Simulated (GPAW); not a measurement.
# MgSe (Fm-3m) in GPAW: settings compared

One crystal, MgSe, is run at these levels: LDA, PBEsol, r2SCAN; tasks: band structure, equation of state.

All numbers are computed with GPAW 26.7.0; they aren't measurements. Logs are shortened: lines on timing, memory, paths and dates and some standing lists are left out, and cuts for length are marked. The log counts tension as positive stress, the text compression.

## 1. The structure

It takes space group Fm-3m (No. 225, cubic). Conventional cell: a = 5.451 Å, b = 5.451 Å, c = 5.451 Å, α = 90.00°, β = 90.00°, γ = 90.00°. Around Se (site symmetry m-3m) lie 6 Mg at 2.73 Å. Around Mg (site symmetry m-3m) lie 6 Se at 2.73 Å.

## 2. Band structure, LDA

run.py reads:

```python
from ase import Atoms
from ase.dft.bandgap import bandgap
from ase.io import write
from ase.units import GPa
from gpaw import GPAW, PW

atoms = Atoms(['Se', 'Mg'],
              cell=[[0.0, 2.7255, 2.7255],
                    [2.7255, 0.0, 2.7255],
                    [2.7255, 2.7255, 0.0]],
              scaled_positions=[[0.5, 0.5, 0.5],
                                [0.0, 0.0, 0.0]],
              pbc=True)

calc = GPAW(mode=PW(800),
            xc='LDA',
            kpts={'size': (8, 8, 8), 'gamma': True},
            occupations={'name': 'fermi-dirac', 'width': 0.05},
            nbands=16,
            convergence={'density': 1e-05, 'energy': 1e-05},
            maxiter=150,
            txt='gpaw.txt')
atoms.calc = calc
energy = atoms.get_potential_energy()
forces = atoms.get_forces()
stress = atoms.get_stress()
calc.write('gs.gpw')
write('result.traj', atoms)
print(f'Energy: {energy:.6f} eV')
print('Forces (eV/A):')
print(forces.round(4))
print('Stress (GPa):', (stress / GPa).round(3))
print('Fermi level:', round(calc.get_fermi_level(), 4), 'eV')
print(f'Gap: {bandgap(calc)[0]:.4f} eV, direct: {bandgap(calc, direct=True)[0]:.4f} eV')

path = atoms.cell.bandpath('GXWKGLUWLK,UX', npoints=60, eps=1e-4)
bs_calc = calc.fixed_density(kpts=path, symmetry='off', nbands=27,
                             convergence={'bands': 'CBM+6.0', 'eigenstates': 1e-6}, txt='bands.txt')
bs = bs_calc.band_structure()
bs.write('bs.json')
print(f'Gap on the path: {bandgap(bs_calc)[0]:.4f} eV')
```

Potentials or basis: the program's PAW data sets (release 1.2.1) made for this functional, pw.

Run with:

```console
> OMP_NUM_THREADS=1 python run.py
```

gpaw.txt:

```text
__  _  _
 | _ |_)|_||  |
 |__||  | ||/\| - 26.7.0

Input parameters:
  mode=PW(ecut=800.0),
  convergence={'density': 1e-05, 'energy': 1e-05},
  kpts=MonkhorstPack(size=(8, 8, 8), gamma=True),
  maxiter=150,
  nbands=16,
  occupations=Occupations(name='fermi-dirac', width=0.05),
  xc=XC(name='LDA')

Diagonalizing LCAO Hamiltonian
Converting LCAO to pw mode

                Se

       Mg

Atoms  # Å, Bohr magnetons
|   | symbol |        x |        y |        z |    initial magnetic moments |
|---|--------|----------|----------|----------|-----------------------------|
| 0 |     Se | 2.725500 | 2.725500 | 2.725500 | ( 0.0000,  0.0000,  0.0000) |
| 1 |     Mg | 0.000000 | 0.000000 | 0.000000 | ( 0.0000,  0.0000,  0.0000) |

Unit cell  # Å
| periodic |        x |        y |        z |  lengths |    angles |
|----------|----------|----------|----------|----------|-----------|
|      yes | 0.000000 | 2.725500 | 2.725500 | 3.854439 | 60.000000 |
|      yes | 2.725500 | 0.000000 | 2.725500 | 3.854439 | 60.000000 |
|      yes | 2.725500 | 2.725500 | 0.000000 | 3.854439 | 60.000000 |

Number of symmetries: 48
Symmetry operations  # r_c * U_cc + t_c -> r_c
|    | kind |            matrix            |
|----|------|------------------------------|
|  0 |  σ   |  1, 0, 0,  1, 0,-1,  1,-1, 0 |
|  1 |  C2  |  1, 0, 0,  1,-1, 0,  1, 0,-1 |
|  2 |  E   |  1, 0, 0,  0, 1, 0,  0, 0, 1 |
|  3 |  σ   |  1, 0, 0,  0, 0, 1,  0, 1, 0 |
|  4 |  C4  |  1, 0,-1,  1, 0, 0,  1,-1, 0 |
|  5 |  S6  |  1, 0,-1,  1,-1, 0,  1, 0, 0 |
|  6 |  σ   |  1, 0,-1,  0, 1,-1,  0, 0,-1 |
|  7 |  C3  |  1, 0,-1,  0, 0,-1,  0, 1,-1 |
|  8 |  S6  |  1,-1, 0,  1, 0, 0,  1, 0,-1 |
|  9 |  C4  |  1,-1, 0,  1, 0,-1,  1, 0, 0 |
| 10 |  C3  |  1,-1, 0,  0,-1, 1,  0,-1, 0 |
| 11 |  σ   |  1,-1, 0,  0,-1, 0,  0,-1, 1 |
| 12 |  σ   |  0, 1, 0,  1, 0, 0,  0, 0, 1 |
| 13 |  C4  |  0, 1, 0,  0, 1,-1, -1, 1, 0 |
| 14 |  C3  |  0, 1, 0,  0, 0, 1,  1, 0, 0 |
| 15 |  S6  |  0, 1, 0, -1, 1, 0,  0, 1,-1 |
| 16 |  C2  |  0, 1,-1,  1, 0,-1,  0, 0,-1 |
| 17 |  σ   |  0, 1,-1,  0, 1, 0, -1, 1, 0 |
| 18 |  S4  |  0, 1,-1,  0, 0,-1,  1, 0,-1 |
| 19 |  C4  |  0, 1,-1, -1, 1, 0,  0, 1, 0 |
| 20 |  C3  |  0, 0, 1,  1, 0, 0,  0, 1, 0 |
| 21 |  σ   |  0, 0, 1,  0, 1, 0,  1, 0, 0 |
| 22 |  S6  |  0, 0, 1,  0,-1, 1, -1, 0, 1 |
| 23 |  C4  |  0, 0, 1, -1, 0, 1,  0,-1, 1 |
| 24 |  S4  |  0, 0,-1,  1, 0,-1,  0, 1,-1 |
| 25 |  C3  |  0, 0,-1,  0, 1,-1,  1, 0,-1 |
| 26 |  C2  |  0, 0,-1,  0,-1, 0, -1, 0, 0 |
| 27 |  S6  |  0, 0,-1, -1, 0, 0,  0,-1, 0 |
| 28 |  S4  |  0,-1, 1,  1,-1, 0,  0,-1, 0 |
| 29 |  C4  |  0,-1, 1,  0, 0, 1, -1, 0, 1 |
| 30 |  C2  |  0,-1, 1,  0,-1, 0,  1,-1, 0 |
| 31 |  σ   |  0,-1, 1, -1, 0, 1,  0, 0, 1 |
| 32 |  C3  |  0,-1, 0,  1,-1, 0,  0,-1, 1 |
| 33 |  S6  |  0,-1, 0,  0, 0,-1, -1, 0, 0 |
| 34 |  S4  |  0,-1, 0,  0,-1, 1,  1,-1, 0 |
| 35 |  C2  |  0,-1, 0, -1, 0, 0,  0, 0,-1 |
| 36 |  C2  | -1, 1, 0,  0, 1, 0,  0, 1,-1 |
| 37 |  S6  | -1, 1, 0,  0, 1,-1,  0, 1, 0 |
| 38 |  S4  | -1, 1, 0, -1, 0, 1, -1, 0, 0 |
| 39 |  C3  | -1, 1, 0, -1, 0, 0, -1, 0, 1 |
| 40 |  S6  | -1, 0, 1,  0, 0, 1,  0,-1, 1 |
| 41 |  C2  | -1, 0, 1,  0,-1, 1,  0, 0, 1 |
| 42 |  C3  | -1, 0, 1, -1, 1, 0, -1, 0, 0 |
| 43 |  S4  | -1, 0, 1, -1, 0, 0, -1, 1, 0 |
| 44 |  C2  | -1, 0, 0,  0, 0,-1,  0,-1, 0 |
| 45 |  i   | -1, 0, 0,  0,-1, 0,  0, 0,-1 |
| 46 |  σ   | -1, 0, 0, -1, 1, 0, -1, 0, 1 |
| 47 |  C2  | -1, 0, 0, -1, 0, 1, -1, 1, 0 |

BZ-sampling:
  Number of BZ points: 512
  Number of IBZ points: 29

  Monkhorst-Pack size: [8, 8, 8]
  Monkhorst-Pack shift: [0.0625, 0.0625, 0.0625]

K-points  # in reciprocal-cell coordinates
|     |                                coordinates |     weight |
|-----|--------------------------------------------|------------|
|   0 | (  0.00000000,   0.00000000,   0.00000000) | 0.00195312 |
|   1 | (  0.12500000,   0.12500000,   0.00000000) | 0.01171875 |
|   2 | (  0.12500000,   0.12500000,   0.12500000) | 0.01562500 |
|   3 | (  0.25000000,   0.12500000,   0.12500000) | 0.02343750 |
|   4 | (  0.25000000,   0.25000000,   0.00000000) | 0.01171875 |
|   5 | (  0.25000000,   0.25000000,   0.12500000) | 0.04687500 |
|   6 | (  0.25000000,   0.25000000,   0.25000000) | 0.01562500 |
|   7 | (  0.37500000,   0.25000000,  -0.37500000) | 0.04687500 |
|   8 | (  0.37500000,   0.25000000,   0.12500000) | 0.04687500 |
|   9 | (  0.37500000,   0.25000000,   0.25000000) | 0.04687500 |
| ... |                                            |            |
|  28 | (  0.50000000,   0.50000000,   0.50000000) | 0.00781250 |

Plane wave coefficients: 2120
Cutoff: 800.0 eV

Spin-components: 1 (collinear spins)
Bands:           16
Projectors:      10
Spin-degeneracy: 2
Datatype:        complex128

Parallelization:
  kpt:    1
  domain: 1
  band:   1

Density:
  Valence electrons: 16.0
  Components: 1
  Grid points: [27 27 27]
  Charge: 0.0  # |e|

Potential:
  Grid points: [27 27 27]

species:
  Se:
    name:    Selenium
    Z:       34.0
    valence: 6
    core:    28
    charge:  0.0  # [|e|]
    compensation charges:
      type: gauss
      rc: 0.27  # [Å]
      lmax: 2
    cutoffs:
      filter: 1.77  # [Å]
      core: 2.67  # [Å]
    projectors
    | kind |    occ | energy [eV] | rcut [Å] |
    |------|--------|-------------|----------|
    |   4s |  2.000 |     -17.472 |    0.847 |
    |   4p |  4.000 |      -6.656 |    1.005 |
    |    s |        |       9.739 |    0.847 |
    |    p |        |      20.555 |    1.005 |
    |    d |        |       0.000 |    0.847 |

    Using partial waves for Se as LCAO basis

  Mg:
    name:    Magnesium
    Z:       12.0
    valence: 10
    core:    2
    charge:  0.0  # [|e|]
    compensation charges:
      type: gauss
      rc: 0.33  # [Å]
      lmax: 2
    cutoffs:
      filter: 1.86  # [Å]
      core: 0.54  # [Å]
    projectors
    | kind |    occ | energy [eV] | rcut [Å] |
    |------|--------|-------------|----------|
    |   2s |  2.000 |     -79.291 |    1.090 |
    |   3s |  2.000 |      -4.782 |    1.090 |
    |   2p |  6.000 |     -46.725 |    1.085 |
    |   3p |  0.000 |      -1.374 |    1.085 |
    |    d |        |       0.000 |    1.037 |

    Using partial waves for Mg as LCAO basis

Reference energy: -71444.403657  # eV

eigensolver:
  PPCG
  Converge bands: occupied
  niter=2

density mixing:
  MSR1-Mixer
  Pratt-step length: 0.05
  Maximum mixing coefficient: 0.75
  Old densities: 10
  SVD Regularization: 0.005
  Good broyden scale: 1.0
  Trust region scale: 1.0
  Backstep threshold: 4.0
  History deletion threshold: 6.0
  Fourier metric: weight=20.0, sigma=0.015

occupation numbers:
  Fermi-Dirac:
    width: 0.0500  # eV

poisson solver:
  ecut: 6400.0  # eV

xc functional:
  name: None

convergence criteria:
- Maximum integral of absolute [dens]ity change: 1e-05 electrons / valence electron
- Maximum [total energy] change in last 3 cyles: 1e-05 eV / valence electron
- Maximum integral of absolute [eigenst]ate change: 4e-08 eV^2 / valence electron
maximum number of iterations: 150

SCF iterations
|iter     | |      energy | eigst |  dens |
|---------|-|-------------|-------|-------|
|iter:   1| |   -8.910076 | -0.07 |       |
|iter:   2| |   -8.860043 | -2.43 | -1.18 |
|iter:   3| |   -8.638554 | -2.14 | -1.22 |
|iter:   4| |   -8.637558 | -3.63 | -1.84 |
|iter:   5| |   -8.637582 | -4.77 | -2.29 |
|iter:   6| |   -8.637583c| -6.25 | -3.45 |
|iter:   7| |   -8.637583c| -7.32 | -3.97 |
|iter:   8| |   -8.637583c| -8.53c| -4.91 |
|iter:   9| |   -8.637583c| -8.80c| -5.67c|

Converged in 9 steps
Energy contributions relative to reference atoms: (reference = -71444.403657)

Energy contributions:
  Kinetic:           9.409476
  Coulomb:          -7.895817
  Zero:             -0.073846
  External:          0.000000
  Xc:              -10.077396
  Entropy:          -0.000000
  Spinorbit:         0.000000
  ----------------------------
  Free energy:      -8.637583
  Extrapolated:     -8.637583

dipole moment: (-7.887034, -7.887034, -7.887034)  # |e|*Ang

Fermi level: 5.555
Eigenvalues  # (at kpt = [0.000, 0.000, 0.000])
| band index |      eig [eV] | occ [0-2] |
|------------|---------------|-----------|
|          0 |       -70.034 |     2.000 |
|          1 |       -37.481 |     2.000 |
|          2 |       -37.481 |     2.000 |
|          3 |       -37.481 |     2.000 |
|          4 |        -8.280 |     2.000 |
|          5 |         4.703 |     2.000 |
[... 8 lines left out ...]
|         14 |        15.795 |     0.000 |
|         15 |        15.795 |     0.000 |

Gap: 1.661 eV
Transition (v -> c):
  (s=0, k=0, n=7, [0.00, 0.00, 0.00]) -> (s=0, k=24, n=8, [0.50, 0.50, 0.00])
Direct/indirect transitions are different
Direct gap: 2.391 eV
Transition at: (s=0, k=0, n=7, [0.00, 0.00, 0.00])

Forces  # eV/Ang
|        x |        y |        z |
|----------|----------|----------|
| -0.00000 |  0.00000 |  0.00000 |  # Se   0
| -0.00000 | -0.00000 | -0.00000 |  # Mg   1

Stress tensor  # eV/Ang^3
|         x |        y |         z |
|-----------|----------|-----------|
|  0.012944 | 0.000000 | -0.000000 |
|  0.000000 | 0.012944 |  0.000000 |
| -0.000000 | 0.000000 |  0.012944 |

# Writing to gs.gpw (mode='')
```

Wall time 49 s (1 thread of Intel Xeon Platinum 8375C at 2.90GHz (Ice Lake), shared host); peak memory 0.28 GiB.

What came out:

- Free energy: -8.6376 eV
- Pressure: -2.1 GPa
- Band gap on the k mesh: 1.66 eV, indirect (least direct gap 2.39 eV)
- Band gap along the path: 1.66 eV, indirect (least direct gap 2.39 eV)

Levels at the corners of the path, in eV from the valence-band top:
| point | band 4 | band 5 | band 6 | band 7 | band 8 | band 9 | band 10 | band 11 | band 12 |
| --- | --- | --- | --- | --- | --- | --- | --- | --- | --- |
| Γ | -42.18 | -12.98 | 0.00 | 0.00 | 0.00 | 2.39 | 7.39 | 7.39 | 7.39 |
| X | -42.19 | -11.55 | -4.28 | -1.79 | -1.79 | 1.66 | 3.91 | 11.59 | 12.02 |
| W | -42.19 | -11.51 | -3.33 | -3.33 | -2.59 | 4.44 | 6.86 | 7.52 | 7.52 |
| K | -42.18 | -11.55 | -3.79 | -3.36 | -1.44 | 2.92 | 6.22 | 8.85 | 9.77 |
| Γ | -42.18 | -12.98 | 0.00 | 0.00 | 0.00 | 2.39 | 7.39 | 7.39 | 7.39 |
| L | -42.18 | -11.86 | -4.98 | -0.58 | -0.58 | 3.71 | 6.02 | 6.02 | 8.47 |
| U | -42.18 | -11.55 | -3.79 | -3.36 | -1.44 | 2.92 | 6.22 | 8.85 | 9.77 |
| W | -42.19 | -11.51 | -3.33 | -3.33 | -2.59 | 4.44 | 6.86 | 7.52 | 7.52 |
| L | -42.18 | -11.86 | -4.98 | -0.58 | -0.58 | 3.71 | 6.02 | 6.02 | 8.47 |
| K | -42.18 | -11.55 | -3.79 | -3.36 | -1.44 | 2.92 | 6.22 | 8.85 | 9.77 |
| U | -42.18 | -11.55 | -3.79 | -3.36 | -1.44 | 2.92 | 6.22 | 8.85 | 9.77 |
| X | -42.19 | -11.55 | -4.28 | -1.79 | -1.79 | 1.66 | 3.91 | 11.59 | 12.02 |

(Continued in part 2 of 2.)
